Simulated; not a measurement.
Li2BeF4, one structure, two calculations

Cell: a Materials Project structure (computed, not necessarily an observed phase), taken as it stands.

Space group R-3:H (No. 148); a = 13.2253, c = 8.8369 Å, γ = 120.00°.

| site | Wyckoff | site symmetry | x | y | z |
| --- | --- | --- | --- | --- | --- |
| Li1 | 18f | 1 | 0.3167 | 0.4583 | 0.5815 |
| Li7 | 18f | 1 | 0.9801 | 0.7862 | 0.5813 |
| Be | 18f | 1 | 0.9849 | 0.7882 | 0.2491 |
| F19 | 18f | 1 | 0.1273 | 0.9179 | 0.6064 |
| F25 | 18f | 1 | 0.5901 | 0.1286 | 0.4363 |
| F31 | 18f | 1 | 0.6617 | 0.0096 | 0.5815 |
| F37 | 18f | 1 | 0.1113 | 0.8953 | 0.2519 |

One atom of each set is listed; the run and its k-mesh use a cell of 42 atoms with edges of 8.18, 8.18, 8.18 Å.

First run. Computed with an electronic-structure code: DFT, PBE, plane waves and PAW, scalar-relativistic, 420 eV cutoff, Γ-centred 3×3×3 k-points, Fermi–Dirac smearing 0.02 eV.

| site | V_zz (10²¹ V/m²) | η |
| --- | --- | --- |
| Li1 | -0.031 | 0.77 |
| Li7 | -0.052 | 0.84 |
| Be | -0.040 | 0.79 |
| F19 | 6.16 | 0.51 |
| F25 | 6.08 | 0.51 |
| F31 | 6.35 | 0.51 |
| F37 | 5.87 | 0.58 |

Second run. The same atoms and settings, except that the functional is r2SCAN and the cutoff is 500 eV.

Question: What does the second run give?

Answer: 

| site | V_zz | η | change of V_zz |
| --- | --- | --- | --- |
| Li1 | -0.030 | 0.78 | 0.00 |
| Li7 | -0.051 | 0.86 | 0.00 |
| Be | -0.038 | 0.89 | 0.00 |
| F19 | 6.02 | 0.49 | -0.14 |
| F25 | 5.94 | 0.49 | -0.14 |
| F31 | 6.22 | 0.49 | -0.13 |
| F37 | 5.71 | 0.57 | -0.16 |

The largest change of V_zz is on F37, from 5.87 to 5.71. In per cent, |V_zz| changes by -3 to -2 on F (all sites that start above 0.5).

With these PAW files V_zz is typically within 2 to 3 % of all-electron values, but misses above 10 % occur on Li.

Of two timed runs behind this (inputs of 42 atoms), the shorter needed 56 s of wall time and the longer 2 min, on one thread of Arm Neoverse V1. Launch command: `dft run input.yaml --threads 1 --pin off --max-ram 2560MiB --backend cpu --events-out ev --progress --plain --runs-dir out`. The hosts were shared with other jobs. The program was a development build.
